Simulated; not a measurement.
A plane-wave DFT run (scalar-relativistic PAW potentials unless the input names others): input and command.

```yaml
crystal:
  lattice:
    - [5.396657528, 0.0, 0.0]
    - [0.0, 3.4808800805, 0.0]
    - [0.0, 0.0, 5.8460821463]
  atoms:
    - { symbol: Ni, position: [0.9942832188, 0.75, 0.1901826734] }
    - { symbol: Ni, position: [0.0057167812, 0.25, 0.8098173266] }
    - { symbol: Ni, position: [0.5057167812, 0.25, 0.6901826734] }
    - { symbol: Ni, position: [0.4942832188, 0.75, 0.3098173266] }
    - { symbol: Ge, position: [0.8103268991, 0.75, 0.5874320982] }
    - { symbol: Ge, position: [0.1896731009, 0.25, 0.4125679018] }
    - { symbol: Ge, position: [0.6896731009, 0.25, 0.0874320982] }
    - { symbol: Ge, position: [0.3103268991, 0.75, 0.9125679018] }
basis:
  ecutwfc: 420
  ecutrho_ratio: 1
kpoints:
  mp_grid: { grid: [8, 12, 8] }
hamiltonian:
  xc: pbe
scf:
  occupations: { method: gaussian, width: 0.15 }
  max_iter: 75
output:
  forces: true
  eigenvalues: true
  stress: true
```

```bash
dft run input.yaml --threads 2 --pin off --max-ram 5120MiB --backend cpu --events-out ev --progress --plain --runs-dir out
```

Abridged log:
```
Pseudopotentials: kind: paw
Pseudopotential: Ni, paw, valence charge 18, recommended cutoff 420 eV (normal)
Pseudopotential: Ge, paw, valence charge 14, recommended cutoff 420 eV (normal)
Functional definition: PBE
Crystal: 8 atoms, lattice volume = 109.819 Å³
Basis set: ecut = 420 eV, 2159 PW (Γ), exchange–correlation on 60×36×60 points (8 copies of the dense FFT grid, shifted against one another)
Bands: 77, of which v1, the nominal top of the filled ones, is band 64 counted from 1 (63 counted from 0)
Symmetry: 8 space group operations
Space group: Pnma (ITA 62), of the structure as read, at distance tolerance 4.8e-5 Å
k-points: 175 of 768
Initial density: superposition of atomic densities (neutral atoms: chi_scale 0, normalization atom), corrected by the library's trained network
Initial wavefunctions: pseudopotential atomic-orbital guess
Functional: x = pbe(κ = 0.804, μ = 0.21951497), c = pbe(β = 0.06672455)
SCF iter   1: F=—  HF=-40559.065963 eV  |F-HF|=—  |Δ(HF+E_count)|=         —  Δρ=2.03e-2  dr2=3.13e-1  ethr=1.77e-3  ⟨swp⟩=5.3  Hψ=42358  notcnv=0  defer=161
SCF iter   2: F=—  HF=-40559.199829 eV  |F-HF|=—  |Δ(HF+E_count)|=   1.34e-1  Δρ=4.30e-2  dr2=1.26e0  ethr=2.44e-4  ⟨swp⟩=2.0  Hψ=28137  notcnv=0  defer=909  recentre
SCF iter   3: F=—  HF=-40559.025093 eV  |F-HF|=—  |Δ(HF+E_count)|=   1.75e-1  Δρ=3.62e-3  dr2=1.07e-2  ethr=2.44e-4  ⟨swp⟩=2.0  Hψ=24432  notcnv=0  defer=909
SCF iter   4: F=—  HF=-40559.023894 eV  |F-HF|=—  |Δ(HF+E_count)|=   1.20e-3  Δρ=3.52e-4  dr2=5.06e-5  ethr=8.39e-6  ⟨swp⟩=1.8  Hψ=16179  notcnv=0  defer=463
SCF iter   5: F=—  HF=-40559.023503 eV  |F-HF|=—  |Δ(HF+E_count)|=   3.91e-4  Δρ=1.41e-4  dr2=1.37e-5  ethr=3.95e-8  ⟨swp⟩=2.0  Hψ=23121  notcnv=0  defer=460
SCF iter   6: F=—  HF=-40559.023504 eV  |F-HF|=—  |Δ(HF+E_count)|=   2.33e-7  Δρ=2.52e-5  dr2=5.88e-7  ethr=1.07e-8  ⟨swp⟩=2.8  Hψ=22985  notcnv=0  defer=460
SCF iter   7: F=-40559.023504 eV  HF=-40559.023504 eV  |F-HF|=1.09e-9  |Δ(HF+E_count)|=   3.78e-8  Δρ=4.37e-6  dr2=9.85e-9  ethr=7.81e-11  ⟨swp⟩=8.7  Hψ=57757  notcnv=0
SCF 1 converged in 7 iterations: F = -40559.023504 eV  dr2 = 9.85e-9
SCF converged after 7 iterations
Free energy (F): -40559.023504 eV
Harris-Foulkes:  -40559.023504 eV  (|F-HF|=1.09e-9)
Internal energy: -40558.995204 eV  (E = F + TS)
E sigma→0 (E₀):  -40559.009354 eV
Entropy (-TS):   -0.028300 eV (-3.537 meV/atom)
Fermi energy:    15.037576 eV
--- Forces (eV/Å), atoms counted from 1 ---
  atom   1  Ni    -0.59987322     0.00000000     1.76098066
  atom   2  Ni     0.59987322     0.00000000    -1.76098066
  atom   3  Ni     0.59987322     0.00000000     1.76098066
  atom   4  Ni    -0.59987322     0.00000000    -1.76098066
  atom   5  Ge    -1.87903826     0.00000000     0.85261294
  atom   6  Ge     1.87903826     0.00000000    -0.85261294
  atom   7  Ge     1.87903826     0.00000000     0.85261294
  atom   8  Ge    -1.87903826     0.00000000    -0.85261294
--- Stress (GPa, compression-positive) ---
       83.968398       0.000000       0.000000
        0.000000      92.299556       0.000000
        0.000000       0.000000      81.004872
  P = ⅓ Tr σ = 85.7576 GPa (857.576 kbar)
```

Find the fault.

The fault is a density cutoff too low for products of the waves, which reach up to 4 times the waves' cutoff (basis.ecutrho_ratio: not typed → 1, the first being the value of the sound run). Setting it back cures it. The log, from which this was withheld above, says: «Warning: basis.ecutrho_ratio = 1 (ecutrho = 420 eV) is below the records' recommended 1680 eV» «settings of this run that can trade accuracy for cost: basis.ecutrho_ratio < 4. Do not mix this run's numbers with those of runs without the same settings; the input reference describes each key» The run converged all the same, with an energy at zero smearing 2.2 eV/atom below the reference's, pressure 85.76 GPa, largest force 2.063 eV/Å, no gap on the mesh, so convergence alone doesn't show that an input is right. A reference run from the same start on usual settings converged with pressure -0.02 GPa, largest force 0.009 eV/Å, no gap on the mesh.

It took 2.2 min on 2 threads of AMD EPYC (Zen 3), on a shared host, peak memory 1.3 GiB.